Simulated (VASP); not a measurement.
Crystal: AlRh.

```
Rh Al
1.0
     2.97732    0.00000    0.00000
     0.00000    2.97732    0.00000
     0.00000    0.00000    2.97732
Rh Al
1 1
Direct
  0.50000 0.50000 0.50000
  0.00000 0.00000 0.00000
```

The cell comes from a database or a generator and needn't be the stable form of this composition.

* Program: VASP 6.6.1
* Task: single point
* Functional: PBE
* Potentials or basis: VASP PAW PBE potentials, release 64 (Rh_pv, Al)
* Cutoff: 520 eV
* k mesh: 9 × 9 × 9
* Occupations: fermi-dirac, width 0.05 eV
* Spin: no spin polarisation

On this cell: pressure 4.9 GPa; largest force zero by symmetry; band gap on the k mesh none (metal or under the smearing width).

The same run follows on a disturbed copy (atoms moved at random, drawn with an rms of 0.05 Å):

```
CELL_PARAMETERS angstrom
2.97732 0.00000 0.00000
0.00000 2.97732 0.00000
0.00000 0.00000 2.97732
ATOMIC_POSITIONS crystal
Rh 0.52445 0.52278 0.51101
Al 0.99278 0.00639 0.00155
```

Q: What changes?

A: The energy (extrapolated to zero smearing) moves by +20.2 meV/atom; pressure 5.8 GPa; largest force 0.743 eV/Å; band gap on the k mesh none (metal or under the smearing width).

Forces in eV/Å, atoms in the order of the input:
```
Rh  -0.634 -0.335 -0.195
Al   0.634  0.335  0.195
```

Stress tensor (GPa, compression positive):
```
5.56 0.74 0.43
0.74 5.87 0.23
0.43 0.23 5.95
```

Of two timed runs behind this (PBE single point; inputs of 2 atoms), the shorter took 15 s of wall time and the longer 59 s, on one MPI rank of Intel Xeon Platinum 8488C (Sapphire Rapids). Launch command: `mpirun -np 1 vasp_std > vasp.out`. The hosts were shared with other jobs, which can slow a run.
